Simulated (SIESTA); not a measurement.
Runs of SIESTA 5.4.2 on CdO (Monteponite). The structure is cubic, space group Fm-3m (No. 225). Conventional cell: a = 4.699 Å, b = 4.699 Å, c = 4.699 Å, α = 90.00°, β = 90.00°, γ = 90.00°. Around Cd (site symmetry m-3m) lie 6 O at 2.35 Å. O (site symmetry m-3m) has 6 Cd at 2.35 Å as nearest neighbours. 

```tsv
task	level	potentials or basis	spin	cell	k mesh	force tolerance	optimiser	stress tolerance (GPa)	broadening (eV)	window to (eV)	energy shift	gap on the mesh (eV)	pressure (GPa)	relaxed volume (Å³/atom)
relaxation of cell and atoms	BP86	PseudoDojo 0.4 standard (PBE files), DZP (energy shift 0.002 Ry)	off	relaxed	10 × 10 × 10	0.02 eV/Å	-	-	-	-	0.002 Ry	none	-0.1	13.58
relaxation of cell and atoms	PW86PBE	PseudoDojo 0.4 standard (PBE files), DZP (energy shift 0.002 Ry)	off	relaxed	10 × 10 × 10	0.04 eV/Å	CG	-	-	-	0.002 Ry	none	-0.1	14.10
relaxation of cell and atoms	PBE	PseudoDojo 0.4 standard (PBE files), DZP (energy shift 0.002 Ry)	off	relaxed	8 × 8 × 8	0.01 eV/Å	Broyden	0.05	-	-	0.002 Ry	none	0.0	13.61
band structure	PBE-libxc	PseudoDojo 0.4 standard (PBE files), DZP (energy shift 0.002 Ry)	off	as given	10 × 10 × 10	-	-	-	-	-	0.002 Ry	none	7.0	-
relaxation of cell and atoms	vdW-DF	PseudoDojo 0.4 standard (PBE files), DZP (energy shift 0.002 Ry)	off	relaxed to 20 GPa	10 × 10 × 10	0.04 eV/Å	CG	-	-	-	0.002 Ry	none	20.0	-
band structure	PBEGcGxLO	PseudoDojo 0.4 standard (PBE files), DZP (energy shift 0.002 Ry)	off	as given	10 × 10 × 10	-	-	-	-	-	0.002 Ry	none	(a)	-
band structure	PBE	PseudoDojo 0.5 standard (PBE files), DZP (energy shift 0.002 Ry)	off	as given	10 × 10 × 10	-	-	-	-	-	0.002 Ry	none	7.0	-
optical spectrum	PBEsol	PseudoDojo 0.4 standard (PBEsol files), DZP (energy shift 0.002 Ry)	off	as given	8 × 8 × 8	-	-	-	0.1 eV	40 eV	0.002 Ry	none	(b)	-
band structure	VV10	PseudoDojo 0.4 standard (PBE files, fully relativistic), DZP (energy shift 0.005 Ry)	non-collinear, ferromagnetic start, SOC	atoms moved at random, drawn with an rms of 0.05 Å	8 × 8 × 8	-	-	-	-	-	0.005 Ry	none	5.9	-
```

Alike in all rows: smearing fermi-dirac 0.05 eV; grid cutoff 800 Ry.

Q: Estimate the missing entries.

A: (a) -0.5; (b) 0.2.

Caveats: semicore shells carry a single zeta, which can move pressures by several GPa and volumes by a few percent; the basis of atomic orbitals isn't converged, which shifts pressures, moduli and gaps; the potentials were made for another functional, which shifts forces and pressure (some runs); the basis holds too few empty states to meet the f-sum rule, so the spectrum is short of weight at high energy (some runs); spectra need much finer meshes, so this one isn't converged (some runs); independent-particle spectra lack excitons (some runs); the intraband (Drude) part of a metal's response may be missing (some runs).

A k mesh can miss the band edges, and rows without SOC leave out spin-orbit coupling on Cd.

A gap of «none» marks a metal or a gap under the smearing width.

Time and hardware: 9 timed runs behind this (inputs of 2 atoms) took 23 s to 2.7 min of wall time each (median 50 s), on one thread of various AMD EPYC and Arm Neoverse processors. Among them: PBEGcGxLO band structure, 23 s; PBE band structure, 26 s; VV10 band structure with spin-orbit coupling, 50 s; PBE cell relaxation, 55 s; PW86PBE cell relaxation, 99 s; vdW-DF cell relaxation, 2.7 min. Launch command of the longest: `siesta CdO.fdf > CdO.out 2>&1`. Each time covers all that its run computed. The hosts were shared with other jobs.
